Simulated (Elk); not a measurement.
# CsBr under changes of volume

One of the cells (40.468 Å³/atom); the others are scaled copies at fixed shape and fractional positions:

```
Cs Br
1.0
     4.32562    0.00000    0.00000
     0.00000    4.32562    0.00000
     0.00000    0.00000    4.32562
Cs Br
1 1
Direct
  0.00000 0.00000 0.00000
  0.50000 0.50000 0.50000
```

The cell comes from a database or a generator and needn't be the stable form of this composition.

| Item | Value |
| --- | --- |
| Program | Elk 11.2.3 (patched build) |
| Functional | PBEsol |
| Potentials or basis | APW+lo converged |
| rgkmax | 10 |
| k mesh | 6 × 6 × 6 |
| Occupations | fermi-dirac, width 0.05 eV |
| Spin | no spin polarisation |

```tsv
volume (Å³/atom)	energy over the lowest point (meV/atom)	gap on the mesh (eV)
38.040	0.00	4.46
38.850	?	?
39.659	2.60	4.31
40.468	5.99	4.24
41.278	10.54	4.16
42.087	16.10	4.10
42.896	22.51	4.03
```

Problem. What does the run at 38.850 Å³/atom give?

Solution. Energy over the lowest point 0.53 meV/atom; gap on the mesh 4.38 eV.

Worked out: A Birch-Murnaghan fit of order 3 (a polynomial in V^(-2/3)) to the other rows has its minimum at 38.18 Å³/atom with B0 = V·E''(V) = 16.0 GPa and B' = 5.5. It gives 0.53 meV/atom at 38.850 Å³/atom, against the run's 0.53. A straight line through the other rows of the gap, of slope -3.58 eV per unit of ln V, gives 4.38 eV, against the run's 4.38.

Energies are extrapolated to zero smearing.

Caveats: spin-orbit coupling is left out, which moves the levels of the heavy elements.

Timing: 7 timed runs behind this (PBEsol equation of state; inputs of 2 atoms) took 58 to 66 s of wall time each (median 61 s), on 2 threads of Arm Neoverse V1. Launch command: `OMP_NUM_THREADS=2 elk`. The hosts were shared with other jobs, which can slow a run.
